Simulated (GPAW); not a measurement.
# Zn2SeS (P-4m2) in GPAW: G0W0 quasiparticle levels with PBEsol

Aim: the G0W0 quasiparticle levels of Zn2SeS with PBEsol.

Everything below comes from runs of GPAW 26.7.0. Logs are shortened: lines on timing, memory, paths and dates and some standing lists are left out, and cuts for length are marked. The log counts tension as positive stress, the text compression.

### Step 1. The crystal as given

It takes space group P-4m2 (No. 115, tetragonal). The conventional cell has a = 3.909 Å, b = 3.909 Å, c = 5.522 Å, α = 90.00°, β = 90.00°, γ = 90.00°. Around Se (site symmetry -4m2) lie 4 Zn at 2.44 Å. Around Zn (site symmetry 2mm) lie 2 S at 2.35 Å and 2 Se at 2.44 Å. S (site symmetry -4m2) is surrounded by 4 Zn at 2.35 Å.

The cell comes from a database or a generator and needn't be the stable form of this composition.

### Step 2. G0W0 quasiparticle levels, PBEsol

run.py reads:

```python
import json
import numpy as np
from ase import Atoms
from ase.dft.bandgap import bandgap
from ase.io import write
from gpaw import GPAW, PW, setup_paths
from gpaw.response.g0w0 import G0W0

setup_paths.insert(0, '.')

atoms = Atoms(['Se', 'Zn', 'Zn', 'S'],
              cell=[[3.90928706, 0.0, 0.0],
                    [0.0, 3.90928706, 0.0],
                    [0.0, 0.0, 5.52211514]],
              scaled_positions=[[0.0, 0.0, 0.5],
                                [0.0, 0.5, 0.23693637],
                                [0.5, 0.0, 0.76306363],
                                [0.5, 0.5, 0.0]],
              pbc=True)

calc = GPAW(mode=PW(450),
            xc='PBEsol',
            kpts={'size': (2, 2, 2), 'gamma': True},
            occupations={'name': 'fermi-dirac', 'width': 0.001},
            nbands=31,
            convergence={'density': 1e-06},
            symmetry={'point_group': False},
            maxiter=150,
            txt='gpaw.txt')
atoms.calc = calc
energy = atoms.get_potential_energy()
calc.write('gs.gpw')
write('result.traj', atoms)
print(f'Energy: {energy:.6f} eV')
print('Fermi level:', round(calc.get_fermi_level(), 4), 'eV')
print(f'Gap: {bandgap(calc)[0]:.4f} eV, direct: {bandgap(calc, direct=True)[0]:.4f} eV')

calc.diagonalize_full_hamiltonian(nbands=255)
calc.write('full.gpw', mode='all')

ibz = calc.get_ibz_k_points()
gap, vbm, cbm = bandgap(calc, output=None)
gap, direct, _ = bandgap(calc, direct=True, output=None)
gamma = int(np.abs(ibz).sum(1).argmin())
kpts = sorted({gamma, vbm[1], cbm[1], direct[1]})
gw = G0W0(calc='full.gpw',
          filename='gw',
          ecut=120,
          ecut_extrapolation=True,
          relbands=(-2, 2),
          kpts=kpts,
          integrate_gamma='WS',
          ppa=True)
gw.calculate()
results = {mode: {key: np.asarray(r[key]).tolist() for key in ['f', 'eps', 'vxc', 'exx', 'sigma', 'Z', 'qp', 'sigma_eskn']}
           for mode, r in gw.all_results.items()}
json.dump({'kpts': ibz[kpts].tolist(), 'results': results}, open('gw.json', 'w'))
for mode, r in results.items():
    f, qp = np.array(r['f']), np.array(r['qp'])
    print(mode, 'quasiparticle energies (eV):')
    print(qp.round(3))
    print(mode, 'gap:', round(qp[f < 0.5].min() - qp[f > 0.5].max(), 4), 'eV')
```

Potentials or basis: PAW data sets generated in the run's folder for this functional, pw.

The run is started by

```
gpaw-setup -x -f PBEsol S Se Zn
OMP_NUM_THREADS=1 python run.py
```

gpaw.txt:

```text
__  _  _
 | _ |_)|_||  |
 |__||  | ||/\| - 26.7.0

Input parameters:
  mode=PW(ecut=450.00000000000006),
  convergence={'density': 1e-06},
  kpts=MonkhorstPack(size=(2, 2, 2), gamma=True),
  maxiter=150,
  nbands=31,
  occupations=Occupations(name='fermi-dirac', width=0.001),
  symmetry=Symmetry(point_group=False),
  xc=XC(name='PBEsol')

Diagonalizing LCAO Hamiltonian
Converting LCAO to pw mode
   .---------.
  /|         |
 * |         |
 | |         |
 | |  Zn     |
 | |         |
 Sen         |
 | .---------.
 |/    S    /
 *---------*

Atoms  # Å, Bohr magnetons
|   | symbol |        x |        y |        z |    initial magnetic moments |
|---|--------|----------|----------|----------|-----------------------------|
| 0 |     Se | 0.000000 | 0.000000 | 2.761058 | ( 0.0000,  0.0000,  0.0000) |
| 1 |     Zn | 0.000000 | 1.954644 | 1.308390 | ( 0.0000,  0.0000,  0.0000) |
| 2 |     Zn | 1.954644 | 0.000000 | 4.213725 | ( 0.0000,  0.0000,  0.0000) |
| 3 |      S | 1.954644 | 1.954644 | 0.000000 | ( 0.0000,  0.0000,  0.0000) |

Unit cell  # Å
| periodic |        x |        y |        z |  lengths |    angles |
|----------|----------|----------|----------|----------|-----------|
|      yes | 3.909287 | 0.000000 | 0.000000 | 3.909287 | 90.000000 |
|      yes | 0.000000 | 3.909287 | 0.000000 | 3.909287 | 90.000000 |
|      yes | 0.000000 | 0.000000 | 5.522115 | 5.522115 | 90.000000 |

Number of symmetries: 1
Symmetry operations  # r_c * U_cc + t_c -> r_c
|   | kind |            matrix            |
|---|------|------------------------------|
| 0 |  E   |  1, 0, 0,  0, 1, 0,  0, 0, 1 |

BZ-sampling:
  Number of BZ points: 8
  Number of IBZ points: 8

  Monkhorst-Pack size: [2, 2, 2]
  Monkhorst-Pack shift: [0.25, 0.25, 0.25]

K-points  # in reciprocal-cell coordinates
|   |                                coordinates |     weight |
|---|--------------------------------------------|------------|
| 0 | (  0.00000000,   0.00000000,   0.00000000) | 0.12500000 |
| 1 | (  0.00000000,   0.00000000,   0.50000000) | 0.12500000 |
| 2 | (  0.00000000,   0.50000000,   0.00000000) | 0.12500000 |
| 3 | (  0.00000000,   0.50000000,   0.50000000) | 0.12500000 |
| 4 | (  0.50000000,   0.00000000,   0.00000000) | 0.12500000 |
| 5 | (  0.50000000,   0.00000000,   0.50000000) | 0.12500000 |
| 6 | (  0.50000000,   0.50000000,   0.00000000) | 0.12500000 |
| 7 | (  0.50000000,   0.50000000,   0.50000000) | 0.12500000 |

Plane wave coefficients: 1875
Cutoff: 450.00000000000006 eV

Spin-components: 1 (collinear spins)
Bands:           31
Projectors:      22
Spin-degeneracy: 2
Datatype:        complex128

Parallelization:
  kpt:    1
  domain: 1
  band:   1

Density:
  Valence electrons: 36.0
  Components: 1
  Grid points: [20 20 28]
  Charge: 0.0  # |e|

Potential:
  Grid points: [20 20 28]

species:
  Se:
    name:    Selenium
    Z:       34.0
    valence: 6
    core:    28
    charge:  0.0  # [|e|]
    compensation charges:
      type: gauss
      rc: 0.27  # [Å]
      lmax: 2
    cutoffs:
      filter: 1.77  # [Å]
      core: 2.67  # [Å]
    projectors
    | kind |    occ | energy [eV] | rcut [Å] |
    |------|--------|-------------|----------|
    |   4s |  2.000 |     -17.281 |    0.847 |
    |   4p |  4.000 |      -6.511 |    1.005 |
    |    s |        |       9.930 |    0.847 |
    |    p |        |      20.700 |    1.005 |
    |    d |        |       0.000 |    0.847 |

    Using partial waves for Se as LCAO basis

  Zn:
    name:    Zinc
    Z:       30.0
    valence: 12
    core:    18
    charge:  0.0  # [|e|]
    compensation charges:
      type: gauss
      rc: 0.37  # [Å]
      lmax: 2
    cutoffs:
      filter: 2.14  # [Å]
      core: 2.28  # [Å]
    projectors
    | kind |    occ | energy [eV] | rcut [Å] |
    |------|--------|-------------|----------|
    |   4s |  2.000 |      -5.996 |    1.286 |
    |   4p |  0.000 |      -1.076 |    1.270 |
    |   3d | 10.000 |     -10.170 |    1.180 |
    |    s |        |      21.215 |    1.286 |
    |    p |        |      26.135 |    1.270 |
    |    d |        |      17.041 |    1.180 |

    Using partial waves for Zn as LCAO basis

  S:
    name:    Sulfur
    Z:       16.0
    valence: 6
    core:    10
    charge:  0.0  # [|e|]
    compensation charges:
      type: gauss
      rc: 0.24  # [Å]
      lmax: 2
    cutoffs:
      filter: 1.77  # [Å]
      core: 1.66  # [Å]
    projectors
    | kind |    occ | energy [eV] | rcut [Å] |
    |------|--------|-------------|----------|
    |   3s |  2.000 |     -17.192 |    0.974 |
    |   3p |  4.000 |      -6.978 |    0.979 |
    |    s |        |      10.020 |    0.974 |
    |    p |        |      20.234 |    0.979 |
    |    d |        |       0.000 |    0.900 |

    Using partial waves for S as LCAO basis

Reference energy: -174544.022155  # eV

eigensolver:
  PPCG
  Converge bands: occupied
  niter=2

density mixing:
  MSR1-Mixer
  Pratt-step length: 0.05
  Maximum mixing coefficient: 0.75
  Old densities: 10
  SVD Regularization: 0.005
  Good broyden scale: 1.0
  Trust region scale: 1.0
  Backstep threshold: 4.0
  History deletion threshold: 6.0
  Fourier metric: weight=20.0, sigma=0.015

occupation numbers:
  Fermi-Dirac:
    width: 0.0010  # eV

poisson solver:
  ecut: 3600.0000000000005  # eV

xc functional:
  name: PBEsol with 2 nearest neighbor stencil

convergence criteria:
- Maximum integral of absolute [dens]ity change: 1e-06 electrons / valence electron
- Maximum [total energy] change in last 3 cyles: 0.0005 eV / valence electron
- Maximum integral of absolute [eigenst]ate change: 4e-08 eV^2 / valence electron
maximum number of iterations: 150

SCF iterations
|iter     | |      energy | eigst |  dens |
|---------|-|-------------|-------|-------|
|iter:   1| |  -14.161302 | -0.05 |       |
|iter:   2| |  -13.988895 | -1.80 | -1.18 |
|iter:   3| |  -13.400740 | -1.37 | -1.22 |
|iter:   4| |  -13.395829 | -2.48 | -1.78 |
|iter:   5| |  -13.397968c| -3.72 | -2.25 |
|iter:   6| |  -13.397804c| -4.15 | -2.86 |
|iter:   7| |  -13.397850c| -5.33 | -3.49 |
|iter:   8| |  -13.397859c| -6.29 | -3.87 |
|iter:   9| |  -13.397859c| -7.21 | -4.43 |
|iter:  10| |  -13.397859c| -7.84c| -5.10 |
|iter:  11| |  -13.397859c| -7.84c| -5.45 |
|iter:  12| |  -13.397859c| -8.72c| -6.11c|

Converged in 12 steps
Energy contributions relative to reference atoms: (reference = -174544.022155)

Energy contributions:
  Kinetic:          24.061078
  Coulomb:         -19.101817
  Zero:             -0.075576
  External:          0.000000
  Xc:              -18.281544
  Entropy:          -0.000000
  Spinorbit:         0.000000
  ----------------------------
  Free energy:     -13.397859
  Extrapolated:    -13.397859

dipole moment: (-21.787943, -21.787944, -17.648023)  # |e|*Ang

Fermi level: 4.399
Eigenvalues  # (at kpt = [0.000, 0.000, 0.000])
| band index |      eig [eV] | occ [0-2] |
|------------|---------------|-----------|
|          0 |        -9.331 |     2.000 |
|        ... |               |           |
|         10 |        -2.225 |     2.000 |
|         11 |        -2.076 |     2.000 |
|         12 |        -0.912 |     2.000 |
|         13 |         1.579 |     2.000 |
|         14 |         1.579 |     2.000 |
|         15 |         3.864 |     2.000 |
[... 8 lines left out ...]
|         24 |        14.471 |     0.000 |
|         25 |        14.635 |     0.000 |
|        ... |               |           |
|         30 |        17.476 |     0.000 |

Gap: 1.419 eV
Transition (v -> c):
  (s=0, k=0, n=17, [0.00, 0.00, 0.00]) -> (s=0, k=0, n=18, [0.00, 0.00, 0.00])
No difference between direct/indirect transitions
# Writing to gs.gpw (mode='')

Matrix size: 1875x1875
# Writing to full.gpw (mode='all')
```

stdout:

```text
Energy: -13.397859 eV
Fermi level: 4.3989 eV
Gap: 1.4191 eV, direct: 1.4191 eV
IBZ(<points: 8, symmetries: 1>)
Occupied bands: 18
Calculating eigenvalues:
  k-points: 1
  Bands: 16-19 (inclusive)
HSE06-eigenvalue shifts:
  min: -3.484 eV
  ave: 0.485 eV
  max: 4.734 eV
GW quasiparticle energies (eV):
[[[3.124 3.124 5.661 6.928]]]
GW gap: 2.5368 eV
```

gw.w.txt:

```text
FrequencyGridDescriptor(from 0.000+0.000j to 0.000+27.211j eV, 2 points)
FrequencyGridDescriptor(from 0.000+0.000j to 0.000+27.211j eV, 2 points)

BZ k-points: Symmetries present (total): 1

8 k-points: 2 x 2 x 2 Monkhorst-Pack grid + [1/4,1/4,1/4]
8 k-points in the irreducible part of the Brillouin zone
       k-points in crystal coordinates                weights
[... 133 lines left out ...]
sigma:   Self-energies [eV]
dsigma:  Self-energy derivatives
Z:       Renormalization factors
qp:      QP-energies [eV]

k-point 0 (0): (0.000, 0.000, 0.000)                GW
band       f     eps     vxc     exx   sigma  dsigma       Z      qp
                                                                   GW
  16   1.000   3.955 -19.213 -22.697   2.416  -0.286   0.778   3.124
  17   1.000   3.955 -19.213 -22.697   2.415  -0.286   0.778   3.124
  18   0.000   5.374 -13.788  -9.053  -4.376  -0.249   0.801   5.661
  19   0.000   6.861 -11.266  -7.093  -4.090  -0.237   0.808   6.928
```

Run time: 2.4 min. Hardware: 1 thread of Arm Neoverse V2, shared host; peak memory 0.51 GiB.

The run converged, but some of its settings lie outside the range that counts as converged, so its numbers aren't taken as properties of the crystal.

What came out:

| Quantity | Value |
| --- | --- |
| Free energy | -13.3979 eV |
| Band gap on the k mesh, mean-field level | 1.42 eV, direct |
| Quasiparticle gap | 2.54 eV |
| Least direct quasiparticle gap | 2.54 eV |

Caveat: the k mesh is coarse (spacing up to 0.80 Å⁻¹), so the values aren't converged; the quasiparticle gap is taken among the few k points that were corrected; the k mesh is too small for a converged quasiparticle gap; the long-wavelength limit can be off by several per cent where d states take part.
